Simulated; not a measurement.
## GeSe2: structures and pressure

Method: DFT PBE, scalar-relativistic, plane waves, PAW. All cells share a 420 eV cutoff and Γ-centred k meshes spaced at most 0.3 Å⁻¹ (0.19 for metals, 2π included).

Temperature and zero-point effects are left out. Only the structures computed here compete, so a lower one can exist. For metals, differences of a few meV/atom aren't resolved.  Against the elements the lowest lies at -0.26 eV/atom.

3 of the 5 relaxed structures, chosen for unlike contacts. Contacts of a pair count up to 1.25 times its shortest distance.

```
cell  type or group                    contacts  shortest Ge–Se (Å)  V (Å³/atom)  gap on mesh (eV)  ΔE (meV/atom)
   A         P6/mmm  Ge: 12 Se; Se: 6 Ge + 5 Se                3.23        22.14              0.00            687
   B          I-42d          Ge: 4 Se; Se: 2 Ge                2.40        29.61              1.64              0
   C         I4/mmm   Ge: 8 Se; Se: 4 Ge + 2 Se                2.95        24.67              0.00            328
```

Question: With H = E + PV at fixed volumes, which structure takes over first under pressure?

Answer: Enthalpies over B in meV/atom, with 1 GPa Å³ = 6.24 meV:

| P (GPa) | C | A |
| --- | --- | --- |
| 0 | 328 | 687 |
| 5 | 174 | 454 |
| 17 | -195 | -106 |

C (I4/mmm) crosses zero first, at 328 / (6.24 × 4.93) = 11 GPa. This holds only while the pressure stays small beside the bulk moduli; compression, and phases that weren't computed, would shift it.

Time and hardware: 11 of the runs behind this (inputs of 2 to 6 atoms) took 1.4 s to 4.9 min of wall time each (median 72 s), on 1 to 4 threads of Arm Neoverse V1 or Intel Xeon Platinum 8259CL (Skylake/Cascade Lake), where recorded. Launch command of the longest: `dft run input.yaml --threads 1 --pin off --max-ram 2560MiB --backend cpu --events-out ev --progress --plain --runs-dir out`. Some hosts were shared, and the program was a development build.
